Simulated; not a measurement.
# MnPd: one cell under several functionals, part 3 of 4

How much do pressure and electronic structure of MnPd hang on the functional? The cell is held and solved under LDA, PBEsol, PBE. Some runs scale the volume too.

Several functionals; a Materials Project cell.

## 7. PBEsol, PAW, volume × 1.04

The input, input.yaml:

```yaml
crystal:
  lattice:
    - [3.0405645304, 0.0, 0.0]
    - [0.0, 3.0405645304, 0.0]
    - [0.0, 0.0, 3.3874752754]
  atoms:
    - { symbol: Mn, position: [0.0, 0.0, 0.0], spin: 4.0 }
    - { symbol: Pd, position: [0.5, 0.5, 0.5] }
magnetization:
  spin_polarized: true
kpoints:
  mp_grid: { grid: [14, 14, 12] }
scf:
  occupations: { method: fermi_dirac, width: 0.03 }
hamiltonian:
  xc: pbesol
  pseudopotentials: { kind: paw }
output:
  forces: true
  stress: true
  eigenvalues: true
  efg: { contact_densities: true }
```

The log of the run:

```text
Pd: output.efg is read without spin–orbit coupling, which moves field gradients at and beside such atoms by some per cent and up to a factor of two; PAW files take it under magnetization.noncollinear and magnetization.spin_orbit
Engine: dft
Pseudopotentials: kind: paw
Pseudopotential: Mn, paw, valence charge 15, recommended cutoff 420 eV (normal)
Pseudopotential: Pd, paw, valence charge 18, recommended cutoff 420 eV (normal)
Functional definition: PBEsol
  exchange = pbesol_x
  correlation = pbesol_c
Crystal: 2 atoms, lattice volume = 31.317 Å³
Basis set: ecut = 420 eV, 619 PW (Γ), exchange–correlation on 48×48×48 points (8 copies of the dense FFT grid, shifted against one another)
Bands: 23, of which v1, the nominal top of the filled ones, is band 17 counted from 1 (16 counted from 0)
Symmetry: 16 space group operations
Space group: P4/mmm (ITA 123), of the structure as read, at distance tolerance 3.2e-5 Å
Magnetic group: BNS 123.339 (UNI 999), of the structure as read, at distance tolerance 3.2e-5 Å
k-points: 252 of 2352
Non-local potential: Mn, projectors of the file, l = 0: 3, l = 1: 2, l = 2: 3, l = 3: 1
Non-local potential: Pd, projectors of the file, l = 0: 2, l = 1: 2, l = 2: 2, l = 3: 1
PAW form: soft (Blöchl's): semilocal exchange-correlation on the pseudo side does not see the compensation charge
PAW frozen core: Mn, regenerated for the run's functional, and the local potential with it (the file was generated under x = pbe(κ = 0.804, μ = 0.2195149727645171), c = pbe(β = 0.06672455060314922))
PAW frozen core: Pd, regenerated for the run's functional, and the local potential with it (the file was generated under x = pbe(κ = 0.804, μ = 0.2195149727645171), c = pbe(β = 0.06672455060314922))
PAW one-centre angular grid: Mn, 590 points (default); XC on 64 Gauss nodes
PAW one-centre angular grid: Pd, 590 points (default); XC on 64 Gauss nodes
Initial density: superposition of atomic densities (chi_scale 0.1, normalization cell)
Starting moments: Σ|m| = 4 μB on 1 of 2 sites
Initial wavefunctions: pseudopotential atomic-orbital guess
Functional: x = pbesol(κ = 0.804, μ = 0.12345679012345678), c = pbesol(β = 0.046)
SCF iter   1: F=—  HF=-10777.656995 eV  |F-HF|=—  |Δ(HF+E_count)|=         —  Δρ=1.35e-1 (↑9.02e-2 ↓1.35e-1)  dr2=2.28e1  dr2_m=1.82e-1  M=4.193 μB ∫|m|=4.214 μB  β_m=0.30  ethr=3.10e-3  ⟨swp⟩=5.1  Hψ=43652  notcnv=0
Mixer restart at iter 1: flushing history
preconditioner: auto → none  [metal: Δε(μ)=0.001 eV  Ē_g=7.817 eV  σ=0.030 eV  W_gap=0.01  n_scr=6 (ndim 8)  ℏωp=27.4 eV  f_vac=0.000  D(μ)=2.04/eV (n_scr^D=18)  sad-step TF]
SCF iter   2: F=—  HF=-10775.766309 eV  |F-HF|=—  |Δ(HF+E_count)|=    1.89e0  Δρ=5.16e-2 (↑2.82e-2 ↓5.16e-2)  dr2=2.38e0  dr2_m=1.30e-1  M=4.439 μB ∫|m|=4.473 μB  β_m=0.36  ethr=3.10e-3  ⟨swp⟩=2.9  Hψ=26005  notcnv=0  defer=550
SCF iter   3: F=—  HF=-10775.457878 eV  |F-HF|=—  |Δ(HF+E_count)|=   3.08e-1  Δρ=2.28e-2 (↑2.28e-2 ↓1.62e-2)  dr2=1.12e-1  dr2_m=6.86e-2  M=4.455 μB ∫|m|=4.502 μB  β_m=0.50  ethr=3.10e-3  ⟨swp⟩=2.3  Hψ=20145  notcnv=0  defer=617
SCF iter   4: F=—  HF=-10775.454798 eV  |F-HF|=—  |Δ(HF+E_count)|=         —  Δρ=1.02e-2 (↑6.38e-3 ↓1.02e-2)  dr2=4.65e-2  dr2_m=4.74e-3  M=4.450 μB ∫|m|=4.505 μB  β_m=0.50  ethr=3.40e-4  ⟨swp⟩=2.5  Hψ=23508  notcnv=0  defer=612
Mixer restart at iter 4: flushing history
SCF iter   5: F=—  HF=-10775.457536 eV  |F-HF|=—  |Δ(HF+E_count)|=   2.74e-3  Δρ=1.15e-2 (↑1.15e-2 ↓2.31e-3)  dr2=3.08e-2  dr2_m=1.10e-2  M=4.464 μB ∫|m|=4.526 μB  β_m=0.42  ethr=1.41e-4  ⟨swp⟩=2.8  Hψ=25024  notcnv=0  defer=612
SCF iter   6: F=—  HF=-10775.449746 eV  |F-HF|=—  |Δ(HF+E_count)|=   7.79e-3  Δρ=3.82e-3 (↑3.01e-3 ↓3.82e-3)  dr2=3.51e-3  dr2_m=2.32e-3  M=4.456 μB ∫|m|=4.518 μB  β_m=0.56  ethr=9.34e-5  ⟨swp⟩=2.9  Hψ=20079  notcnv=0  defer=612
SCF iter   7: F=—  HF=-10775.456011 eV  |F-HF|=—  |Δ(HF+E_count)|=   6.27e-3  Δρ=1.80e-3 (↑1.79e-3 ↓1.80e-3)  dr2=2.46e-3  dr2_m=4.29e-4  M=4.458 μB ∫|m|=4.523 μB  β_m=0.51  ethr=1.06e-5  ⟨swp⟩=2.1  Hψ=22423  notcnv=0  defer=612
SCF iter   8: F=—  HF=-10775.455790 eV  |F-HF|=—  |Δ(HF+E_count)|=   2.21e-4  Δρ=5.28e-4 (↑3.82e-4 ↓5.28e-4)  dr2=1.38e-4  dr2_m=3.79e-5  M=4.457 μB ∫|m|=4.524 μB  β_m=0.64  ethr=7.45e-6  ⟨swp⟩=2.0  Hψ=16282  notcnv=0  defer=612
SCF iter   9: F=—  HF=-10775.455865 eV  |F-HF|=—  |Δ(HF+E_count)|=   7.55e-5  Δρ=1.31e-4 (↑1.31e-4 ↓7.19e-5)  dr2=3.02e-6  dr2_m=2.24e-6  M=4.457 μB ∫|m|=4.524 μB  β_m=0.79  ethr=4.19e-7  ⟨swp⟩=2.0  Hψ=15772  notcnv=0  defer=611
SCF iter  10: F=—  HF=-10775.455866 eV  |F-HF|=—  |Δ(HF+E_count)|=   5.27e-7  Δρ=1.73e-5 (↑1.73e-5 ↓1.35e-5)  dr2=1.01e-7  dr2_m=4.28e-8  M=4.457 μB ∫|m|=4.524 μB  β_m=0.78  ethr=9.15e-9  ⟨swp⟩=2.2  Hψ=16628  notcnv=0  defer=611
SCF iter  11: F=—  HF=-10775.455866 eV  |F-HF|=—  |Δ(HF+E_count)|=   2.91e-9  Δρ=2.90e-6 (↑1.00e-6 ↓2.90e-6)  dr2=3.30e-9  dr2_m=8.85e-10  M=4.457 μB ∫|m|=4.524 μB  β_m=0.76  ethr=3.06e-10  ⟨swp⟩=2.0  Hψ=16819  notcnv=0  defer=611
SCF iter  12: F=-10775.455866 eV  HF=-10775.455866 eV  |F-HF|=1.56e-10  |Δ(HF+E_count)|=  4.98e-10  Δρ=6.21e-7 (↑6.21e-7 ↓6.16e-7)  dr2=2.38e-10  dr2_m=5.54e-11  M=4.457 μB ∫|m|=4.524 μB  ethr=9.99e-12  ⟨swp⟩=4.9  Hψ=39686  notcnv=0
SCF 1 converged in 12 iterations: F = -10775.455866 eV  dr2 = 2.38e-10
the search or the solves at the SCF's close seem to have found levels that the self-consistency loop had missed (the run counts 1). By its estimate they hold under 1e-12 electrons; where the run keeps them, the occupations were computed again with them
SCF converged after 12 iterations
Magnetization: 4.4573 μB (18.7286 up, 14.2714 down)
Absolute magnetization: 4.5240 μB (∫|ρ↑−ρ↓|, with the PAW one-centre terms)
Spin contamination: 0.0839 ħ² per cell (⟨S²⟩ above its minimum at these occupations)
Per-site moments (μB) at R_I (Å): [(3.978021134860411, 1.129019622431682), (0.3439635648853796, 1.129019622431682)]
Free energy (F): -10775.455866 eV
Harris-Foulkes:  -10775.455866 eV  (|F-HF|=1.56e-10)
Internal energy: -10775.453311 eV  (E = F + TS)
E sigma→0 (E₀):  -10775.454589 eV
Entropy (-TS):   -0.002554 eV (-1.277 meV/atom)
Fermi energy:    16.279125 eV
--- Per-component energies (eV) ---
  E_band       = -428.952612
  E_kinetic    = 811.712339
  E_local      = -3822.173254  (includes V_loc(G=0)·N_el)
  E_nonlocal   = 468.799471
  E_hartree    = 1549.329476
  E_xc         = -278.008008
  E_vxc        = -352.850294  (∫ρ·V_xc dr)
  E_paw        = -4959.171622  (= ΣΔE_a)
  E_vpaw       = -633.100387  (= ΣTr[D̂ρ^β])
  E_aug_tail   = 0.000198  (compensation charges beyond the density's cutoff)
  E_ewald      = -4546.414086
  E_core_change = 0.472174  (= ΣΔE_core)
  E_smearing   = -0.002554  (= −TS)
  E_closure    = 0.000000  (closes the sum)
  Σ components = -10775.455866   (vs F -10775.455866, Δ=0.00e0)
--- Forces (eV/Å), atoms counted from 1 ---
  atom   1  Mn     0.00000000     0.00000000     0.00000000
  atom   2  Pd     0.00000000     0.00000000     0.00000000
  max |Σ_I F_I| component: 6.98e-29 eV/Å
--- Stress (GPa, compression-positive) ---
      -10.530902       0.000000       0.000000
        0.000000     -10.530902       0.000000
        0.000000       0.000000     -10.507191
  P = ⅓ Tr σ = -10.5230 GPa (-105.230 kbar)
--- PAW observables at the nuclei: V_zz in 10²¹ V/m², potentials from the cell's mean, atoms counted from 1 ---
  atom   1  Mn V_zz =    -0.640766   η = 0.0000   by run symmetry: allowed
            electrostatic potential = -3035.518907 V   contact ρ = 87589.267663 e/Å³   contact ρ_s (e/Å³): all electrons -2.905986, valence +5.585953
  atom   2  Pd V_zz =    +1.007815   η = 0.0000   by run symmetry: allowed
            electrostatic potential = -7250.758805 V   contact ρ = 864354.931008 e/Å³   contact ρ_s (e/Å³): all electrons -6.550080, valence -5.650608
--- Band table (eV; the first three rows and the last of 504) ---
  k-point 0 ↑: bands = ["-68.4221", "-64.7461", "-34.1722", "-34.1452", "-34.1452", "-33.5759", "-33.5759", "-33.5667", "8.4011", "11.0624", "11.1398", "12.9783", "12.9783", "13.4932", "14.1092", "14.6717", "15.2870", "15.4453", "15.4453", "21.5249", "24.7212", "24.7212", "28.2398"]
  k-point 1 ↑: bands = ["-68.4221", "-64.7461", "-34.1721", "-34.1443", "-34.1443", "-33.5767", "-33.5767", "-33.5691", "8.5061", "11.1083", "11.1820", "12.9935", "12.9935", "13.5213", "14.0550", "14.6659", "15.2538", "15.3557", "15.3557", "20.9296", "24.9302", "24.9302", "28.9143"]
  k-point 2 ↑: bands = ["-68.4219", "-64.7461", "-34.1717", "-34.1417", "-34.1417", "-33.5791", "-33.5791", "-33.5757", "8.8151", "11.2347", "11.3058", "13.0410", "13.0410", "13.6039", "13.8981", "14.6483", "15.1145", "15.1145", "15.1569", "19.6144", "25.5275", "25.5275", "30.2924"]
  k-point 251 ↓: bands = ["-68.1111", "-60.4653", "-33.8921", "-33.8921", "-33.8575", "-29.4365", "-29.4365", "-29.3945", "12.0598", "12.3351", "12.3351", "14.8470", "15.3082", "15.3505", "15.6621", "15.6621", "18.5753", "18.8951", "24.1313", "24.1313", "24.1682", "24.1682", "24.2354"]
```

It took 31 s on 1 thread, shared host.

This run gives: pressure -10.52 GPa; no gap; spin moments Mn1 3.98, Pd2 0.34 μB; Vzz Mn1 -0.64 (η = 0.00), Pd2 1.01 (η = 0.00) (10²¹ V/m²).

## 8. PBE, LAPW

The input, input.yaml:

```yaml
crystal:
  lattice:
    - [3.0010722093, 0.0, 0.0]
    - [0.0, 3.0010722093, 0.0]
    - [0.0, 0.0, 3.34347711]
  atoms:
    - { symbol: Mn, position: [0.0, 0.0, 0.0], spin: 4.0 }
    - { symbol: Pd, position: [0.5, 0.5, 0.5] }
magnetization:
  spin_polarized: true
kpoints:
  mp_grid: { grid: [14, 14, 12] }
  band_path:
    path:
      - [0.0, 0.0, 0.0]
      - [0.0, 0.5, 0.0]
      - [0.5, 0.5, 0.0]
      - [0.0, 0.0, 0.0]
      - [0.0, 0.0, 0.5]
      - [0.0, 0.5, 0.5]
      - [0.5, 0.5, 0.5]
      - [0.0, 0.0, 0.5]
      - [0.0, 0.5, 0.0]
    npoints: 5
scf:
  occupations: { method: fermi_dirac, width: 0.03 }
hamiltonian:
  xc: pbe
  pseudopotentials: { kind: all_electron, lapw: { basis_error: 0.0005 } }
output:
  forces: true
  stress: true
  eigenvalues: true
```

The log of the run:

```text
LAPW: plane waves up to 8.631 Å⁻¹, error target 5.0e-4 eV per atom; small_component_spin mean_spin; Mn in spheres of 1.321 Å, 15 of its electrons in bands, Dirac shells []; Pd in spheres of 1.381 Å, 28 of its electrons in bands, Dirac shells []
[... 4 set-up lines as earlier in the session ...]
Functional definition: PBE
  parameter kappa = 0.804
  parameter beta = 0.06672455060314922
  exchange = pbe_x(kappa = kappa, mu = beta*pi^2/3)
  correlation = pbe_c(beta = beta)
Crystal: 2 atoms, lattice volume = 30.113 Å³
Basis set: ecut = 283.82473237327355 eV, 321 PW (Γ), exchange–correlation at level 2
Bands: 29, of which v1, the nominal top of the filled ones, is band 22 counted from 1 (21 counted from 0)
[... 2 set-up lines as earlier in the session ...]
Magnetic group: BNS 123.339 (UNI 999), of the structure as read, at distance tolerance 3.1e-5 Å
k-points: 252 of 2352
[... 3 set-up lines as earlier in the session ...]
Starting moments: Σ|m| = 4 μB on 1 of 2 sites
[... 1 set-up line as earlier in the session ...]
Functional: x = pbe(κ = 0.804, μ = 0.2195149727645171), c = pbe(β = 0.06672455060314922)
iter 1 solved again at ethr=1.76e-2 eV; its pass at ethr=1.00e-1 eV (dr2=7.59e0 eV) is discarded
SCF iter   1: F=—  HF=-168838.208687 eV  |F-HF|=—  |Δ(HF+E_count)|=         —  Δρ=7.61e-2 (↑4.56e-2 ↓7.61e-2)  dr2=7.59e0  dr2_m=6.65e-2  M=3.938 μB ∫|m|=3.965 μB  β_m=0.30  ethr=1.76e-2  ⟨swp⟩=2.0  Hψ=93373  notcnv=0
Mixer restart at iter 1: flushing history
preconditioner: auto → Kerker (q_TF=auto, 2.895 Å⁻¹)  [metal: Δε(μ)=0.002 eV  Ē_g=9.069 eV  σ=0.030 eV  W_gap=0.01  n_scr=14 (ndim 8)  ℏωp=27.9 eV  f_vac=0.000  D(μ)=3.34/eV (n_scr^D=40)]
spin=Collinear: Kerker preconditioning applied to the charge; magnetization (m = ρ↑ − ρ↓) channel mixes plain (no charge-response kernel on spin).
iter 2 solved again at ethr=8.83e-4 eV; its pass at ethr=1.76e-2 eV (dr2=3.80e-1 eV) is discarded
SCF iter   2: F=—  HF=-168835.934812 eV  |F-HF|=—  |Δ(HF+E_count)|=    2.27e0  Δρ=2.30e-2 (↑1.07e-2 ↓2.30e-2)  dr2=3.80e-1  dr2_m=3.31e-2  M=4.397 μB ∫|m|=4.424 μB  β_m=0.26  ethr=8.83e-4  ⟨swp⟩=2.0  Hψ=73520  notcnv=0  defer=2
SCF iter   3: F=—  HF=-168835.220457 eV  |F-HF|=—  |Δ(HF+E_count)|=   7.14e-1  Δρ=1.21e-2 (↑8.73e-3 ↓1.21e-2)  dr2=4.93e-2  dr2_m=2.07e-2  M=4.417 μB ∫|m|=4.457 μB  β_m=0.63  ethr=8.83e-4  ⟨swp⟩=2.2  Hψ=41428  notcnv=0  defer=1
SCF iter   4: F=—  HF=-168835.163360 eV  |F-HF|=—  |Δ(HF+E_count)|=         —  Δρ=6.25e-3 (↑5.17e-3 ↓6.25e-3)  dr2=3.89e-2  dr2_m=3.78e-3  M=4.425 μB ∫|m|=4.485 μB  β_m=0.81  ethr=1.15e-4  ⟨swp⟩=2.1  Hψ=43897  notcnv=0
the basis was enlarged: its passes take 1.1 MiB over the memory plan, 2 of 2 planned eigensolver slots
SCF iter   5: F=—  HF=-168835.163924 eV  |F-HF|=—  |Δ(HF+E_count)|=         —  Δρ=2.74e-3 (↑1.72e-3 ↓2.74e-3)  dr2=4.40e-3  dr2_m=3.86e-4  M=4.422 μB ∫|m|=4.495 μB  β_m=0.81  ethr=9.05e-5  ⟨swp⟩=2.1  Hψ=43041  notcnv=0
Mixer restart at iter 5: flushing history
SCF iter   6: F=—  HF=-168835.176613 eV  |F-HF|=—  |Δ(HF+E_count)|=   1.27e-2  Δρ=3.05e-3 (↑3.05e-3 ↓1.88e-3)  dr2=1.31e-2  dr2_m=2.28e-4  M=4.433 μB ∫|m|=4.513 μB  β_m=0.52  ethr=1.02e-5  ⟨swp⟩=2.8  Hψ=46365  notcnv=0  recentre
SCF iter   7: F=—  HF=-168835.158836 eV  |F-HF|=—  |Δ(HF+E_count)|=   1.78e-2  Δρ=1.38e-3 (↑1.05e-3 ↓1.38e-3)  dr2=1.62e-3  dr2_m=8.67e-5  M=4.424 μB ∫|m|=4.502 μB  β_m=0.71  ethr=1.02e-5  ⟨swp⟩=2.6  Hψ=44357  notcnv=0
SCF iter   8: F=—  HF=-168835.159606 eV  |F-HF|=—  |Δ(HF+E_count)|=   7.70e-4  Δρ=1.06e-3 (↑7.76e-4 ↓1.06e-3)  dr2=1.92e-3  dr2_m=6.60e-6  M=4.427 μB ∫|m|=4.509 μB  β_m=0.53  ethr=3.77e-6  ⟨swp⟩=2.0  Hψ=40229  notcnv=0
SCF iter   9: F=—  HF=-168835.158687 eV  |F-HF|=—  |Δ(HF+E_count)|=   9.20e-4  Δρ=4.11e-4 (↑4.11e-4 ↓4.01e-4)  dr2=3.70e-4  dr2_m=6.83e-7  M=4.426 μB ∫|m|=4.509 μB  β_m=0.77  ethr=3.77e-6  ⟨swp⟩=2.0  Hψ=37676  notcnv=0
SCF iter  10: F=—  HF=-168835.158676 eV  |F-HF|=—  |Δ(HF+E_count)|=   1.01e-5  Δρ=3.26e-5 (↑3.17e-5 ↓3.26e-5)  dr2=9.06e-7  dr2_m=1.07e-7  M=4.426 μB ∫|m|=4.509 μB  β_m=0.78  ethr=8.60e-7  ⟨swp⟩=2.0  Hψ=40192  notcnv=0
SCF iter  11: F=—  HF=-168835.158676 eV  |F-HF|=—  |Δ(HF+E_count)|=   7.38e-7  Δρ=2.65e-5 (↑1.91e-5 ↓2.65e-5)  dr2=5.37e-7  dr2_m=2.08e-8  M=4.426 μB ∫|m|=4.509 μB  β_m=0.89  ethr=2.11e-9  ⟨swp⟩=2.5  Hψ=40799  notcnv=0
SCF iter  12: F=—  HF=-168835.158676 eV  |F-HF|=—  |Δ(HF+E_count)|=   8.53e-8  Δρ=5.02e-6 (↑5.02e-6 ↓4.65e-6)  dr2=3.09e-8  dr2_m=3.85e-11  M=4.426 μB ∫|m|=4.508 μB  β_m=0.95  ethr=1.25e-9  ⟨swp⟩=2.4  Hψ=40552  notcnv=0  defer=1
SCF iter  13: F=-168835.158676 eV  HF=-168835.158676 eV  |F-HF|=1.75e-9  |Δ(HF+E_count)|=   1.08e-8  Δρ=1.07e-6 (↑1.03e-6 ↓1.07e-6)  dr2=1.64e-9  dr2_m=2.55e-11  M=4.426 μB ∫|m|=4.508 μB  ethr=7.19e-11  ⟨swp⟩=2.0  Hψ=40193  notcnv=0
SCF 1 converged in 13 iterations: F = -168835.158676 eV  dr2 = 1.64e-9
NSCF: frozen V_eff on 41 k-points
SCF converged after 13 iterations
Magnetization: 4.4263 μB (23.7132 up, 19.2868 down)
Absolute magnetization: 4.5085 μB (∫|ρ↑−ρ↓|)
Spin contamination: 0.0843 ħ² per cell (⟨S²⟩ above its minimum at these occupations)
Per-site moments (μB) at R_I (Å): [(4.011890089527871, 1.320557099977038), (0.3584605391600775, 1.3809104237023988)]
Free energy (F): -168835.158676 eV
Harris-Foulkes:  -168835.158676 eV  (|F-HF|=1.75e-9)
Internal energy: -168835.156416 eV  (E = F + TS)
E sigma→0 (E₀):  -168835.157546 eV
Entropy (-TS):   -0.002260 eV (-1.130 meV/atom)
Fermi energy:    18.234726 eV
--- Per-component energies (eV) ---
  E_band       = -3437.254921
  E_kinetic    = 175226.104685
  E_xc         = -5348.058417
  E_electrostatic = -338713.202685  (all electrons and nuclei)
  E_smearing   = -0.002260  (= −TS)
  E_closure    = 0.000000  (closes the sum)
  E_atoms      = -168821.698405  (free atoms, spherical and without spin; not in F)
  Σ components = -168835.158676   (vs F -168835.158676, Δ=0.00e0)
  Basis errors (estimates in eV, not in F): energy 1.3e-4 per atom: plane waves 1.1e-4 (5.8e-5 summed), levels above the bands 1.6e-123, relativity 1.5e-8, radial functions 2.2e-5, core shells 4.8e-8; eigenvalues (radial functions only) 9.1e-7; not estimated: angular momenta, meshes, grids; target (lapw.basis_error) 5.0e-4; muffin-tin radii Mn 1.321 Å, Pd 1.381 Å
--- Forces (eV/Å), atoms counted from 1 ---
  atom   1  Mn     0.00000000     0.00000000     0.00000000
  atom   2  Pd    -0.00000000    -0.00000000     0.00000000
  max |Σ_I F_I| component: 1.03e-29 eV/Å
--- Stress (GPa, compression-positive) ---
        1.051349      -0.000000      -0.000000
       -0.000000       1.051349      -0.000000
       -0.000000      -0.000000       1.053144
  P = ⅓ Tr σ = 1.0519 GPa (10.519 kbar)
--- Band table (eV; the first three rows and the last of 504) ---
  k-point 0 ↑: bands = ["-306.8431", "-306.8428", "-306.8297", "-306.8297", "-306.8109", "-66.6789", "-63.0602", "-32.4151", "-32.3837", "-32.3837", "-31.7633", "-31.7633", "-31.7568", "10.1867", "12.7683", "12.8487", "14.8116", "14.8116", "15.3548", "16.0083", "16.5992", "17.2586", "17.4301", "17.4301", "23.6914", "26.9724", "26.9724", "30.6422", "33.2011"]
  k-point 1 ↑: bands = ["-306.8431", "-306.8428", "-306.8297", "-306.8297", "-306.8109", "-66.6788", "-63.0602", "-32.4150", "-32.3826", "-32.3826", "-31.7643", "-31.7643", "-31.7596", "10.2950", "12.8179", "12.8925", "14.8272", "14.8272", "15.3842", "15.9508", "16.5932", "17.2234", "17.3357", "17.3357", "23.0891", "27.1905", "27.1905", "31.3024", "33.1188"]
  k-point 2 ↑: bands = ["-306.8431", "-306.8428", "-306.8297", "-306.8297", "-306.8109", "-66.6786", "-63.0602", "-32.4144", "-32.3795", "-32.3795", "-31.7674", "-31.7671", "-31.7671", "10.6133", "12.9550", "13.0213", "14.8757", "14.8757", "15.4707", "15.7847", "16.5752", "17.0820", "17.0820", "17.1211", "21.7487", "27.8127", "27.8127", "32.6289", "32.9067"]
  k-point 251 ↓: bands = ["-306.7652", "-306.7652", "-306.7562", "-306.7525", "-306.7490", "-66.3390", "-58.7651", "-32.1113", "-32.1113", "-32.0713", "-27.6299", "-27.6299", "-27.5844", "13.7802", "14.0803", "14.0803", "16.7421", "17.1659", "17.2414", "17.5016", "17.5016", "20.5828", "20.9143", "26.2780", "26.2780", "26.3998", "26.3998", "26.6192", "26.8759"]
```

Run time: 3.4 min. Hardware: 1 thread, shared host.

This run gives: pressure 1.05 GPa; no gap; spin moments Mn1 4.01, Pd2 0.36 μB.

[end of part 3 of 4]
